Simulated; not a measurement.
This script for a frozen displacement of one atom of Ge, space group I4_1/amd with the program through its Python package holds a mistake.

`ge.xyz`
```text
2
Lattice="-2.57448972 2.57448972 1.39741264 2.57448972 -2.57448972 1.39741264 2.57448972 2.57448972 -1.39741264" Properties=species:S:1:pos:R:3 pbc="T T T"
Ge    2.57448972    0.00000000    0.69870632
Ge    0.00000000    0.00000000    1.39741264
```

Script `push_ge.py`:
```python
import dft as az
import numpy as np


def main() -> None:
    crystal = az.Crystal.from_extxyz("ge.xyz")

    inverse = np.linalg.inv(np.array(crystal.lattice.vectors))
    home = np.array(crystal.sites[1].position)
    values = np.linspace(-0.02, 0.02, 5)
    energies, pulls = [], []
    for shift in values:
        moved = crystal.move(1, to=home + shift * inverse[0])
        base = (
            moved.calculation()
            .occupations("fermi_dirac")
            .basis(420)
            .kpoints(4, 4, 4, spacing=0.3)
            .functional("pbesol")
            .forces()
        )
        rep = base.run(threads=1, backend="cpu").report
        energies.append(rep["free_energy_ev"])
        pulls.append(rep["forces_ev_ang"][1][0])

    print("shift (A)   dE (eV)   force along x (eV/A)")
    for shift, e, f in zip(values, energies, pulls):
        print(f"{shift:8.3f} {e - energies[2]:10.5f} {f:12.4f}")
    print(f"stiffness from energies {2 * np.polyfit(values, energies, 2)[0]:.3f}, from forces {-np.polyfit(values, pulls, 1)[0]:.3f} eV/A^2")


if __name__ == "__main__":
    main()
```

```console
$ python push_ge.py
Traceback (most recent call last):
  File "push_ge.py", line 33, in <module>
    main()
    ~~~~^^
  File "push_ge.py", line 18, in main
    .kpoints(4, 4, 4, spacing=0.3)
     ~~~~~~~^^^^^^^^^^^^^^^^^^^^^^
  ...
dft.errors.InputError: .kpoints(mesh=…, spacing=…): a call gives one of these, and each replaces what the others stated  [kpoints.mp_grid]
$ echo $?
1
```
(Library frames cut from the traceback.)

Why does it end like this?

The fault: mesh divisions and a spacing exclude each other. Mended:

```diff
--- before
+++ after
@@ -17,3 +17,3 @@
             .basis(420)
-            .kpoints(4, 4, 4, spacing=0.3)
+            .kpoints(11, 11, 11)
             .functional("pbesol")
```

The mended script runs so:

```console
$ python push_ge.py
shift (A)   dE (eV)   force along x (eV/A)
  -0.020    0.00074       0.0745
  -0.010    0.00019       0.0372
   0.000    0.00000       0.0000
   0.010    0.00019      -0.0372
   0.020    0.00074      -0.0745
stiffness from energies 3.724, from forces 3.726 eV/A^2
```

In a metal a curvature from energy changes of a few meV or less hangs on mesh and smearing, in size and even in sign. This isn't the structure that Ge takes at ambient conditions. All periodic images of the atom move with it, so the curvature is one diagonal element of the zone-centre force constants and no normal mode; a positive value doesn't exclude soft modes in which several atoms move. Wall time of the script: 47 s on 1 thread of Arm Neoverse V2, on a shared host, peak memory 0.53 GiB.
